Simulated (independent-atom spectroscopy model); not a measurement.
Calculated thin-foil intensities (RBEB ionisation, xraylib yields and rates) for an ideal detector. Only a fixed set of main lines is modelled (Kα, Kβ; from Sc Lℓ, Lη, Lα, Lβ1-4,6,15, Lγ1-3; from Gd Mα and Mβ, which are rough), and Siegbahn partners within 80 eV are merged at their weighted mean. Lines under 0.5 % are left out. Conditions: 120 keV beam, spectrum up to 40 keV.

Question: Every element of the compound shows at least one peak. Which elements are present, and in what ratio?

```
energy (keV)  relative intensity
       0.392                88.6
       1.254               100.0
       2.010                57.7
       2.136                 2.6
```

In this model the signal per atom, relative to the largest, is 0.512 for the peak at 0.392, 0.867 for the peak at 1.254, 1.00 for the peak at 2.010.

Answer: Mg₂PN₃. Assignments: 0.392 N Kα1,2, 1.254 Mg Kα1,2, 2.010 P Kα1,2, 2.136 P Kβ1,3. Intensity over signal per atom gives N 88.6/0.512 ≈ 170, Mg 100.0/0.867 ≈ 120, P 57.7/1.00 ≈ 58, in the ratio 3 : 2 : 1.
